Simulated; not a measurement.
# MnV2O6, space group C2/m: a conversion between chain and input file

Program: an electronic-structure code, Python API.

`mnv2o6.yaml`
```yaml
crystal:
  lattice:
    - [4.6445, -1.7675, 0.0]
    - [4.6445, 1.7675, 0.0]
    - [-2.603348, 0.0, 6.241855]
  atoms:
    - { symbol: Mn, position: [0.0, 0.0, 0.0], spin: 5.2 }
    - { symbol: V, position: [0.8094, 0.8094, 0.3524], spin: 2.0 }
    - { symbol: V, position: [0.1906, 0.1906, 0.6476], spin: 2.0 }
    - { symbol: O, position: [0.657, 0.657, 0.1159] }
    - { symbol: O, position: [0.343, 0.343, 0.8841] }
    - { symbol: O, position: [0.9656, 0.9656, 0.2884] }
    - { symbol: O, position: [0.0344, 0.0344, 0.7116] }
    - { symbol: O, position: [0.6939, 0.6939, 0.564] }
    - { symbol: O, position: [0.3061, 0.3061, 0.436] }
magnetization:
  spin_polarized: true
kpoints:
  mp_grid: { grid: [7, 7, 4] }
hamiltonian:
  xc: pbesol
scf:
  occupations: { method: fermi_dirac, width: 0.2 }
basis:
  ecutwfc: "16 Ha"
output:
  stress: true
  eigenvalues: true
total_charge: -1
relax:
  f_tol: 0.02
  cell: {}
```

Typed at the interpreter:
```pycon
>>> import dft as az
>>> calculation = az.Calculation.from_yaml("mnv2o6.yaml")
>>> print(calculation.to_python())
(
    az.Lattice.of(((4.6445, -1.7675, 0.0), (4.6445, 1.7675, 0.0), (-2.603348, 0.0, 6.241855)))
    .atom("Mn", (0.0, 0.0, 0.0), moment=5.2)
    .atom("V", (0.8094, 0.8094, 0.3524), moment=2.0)
    .atom("V", (0.1906, 0.1906, 0.6476), moment=2.0)
    .atom("O", (0.657, 0.657, 0.1159))
    .atom("O", (0.343, 0.343, 0.8841))
    .atom("O", (0.9656, 0.9656, 0.2884))
    .atom("O", (0.0344, 0.0344, 0.7116))
    .atom("O", (0.6939, 0.6939, 0.564))
    .atom("O", (0.3061, 0.3061, 0.436))
    .calculation()
    .basis(cutoff=435.382179935808)
    .kpoints(7, 7, 4)
    .functional("pbesol")
    .spin("collinear")
    .charge(-1.0)
    .occupations(method="fermi_dirac", width=0.2)
    .relax(force_tolerance=0.02, cell=True)
    .stress()
    .band_table(publish=True)
)
```

The input is only written out: it wasn't run, and its settings aren't tested.

The run behind this (9 atoms in its input) took 0.4 s of wall time on one thread of Arm Neoverse V1. The host was shared, and the program was a development build.
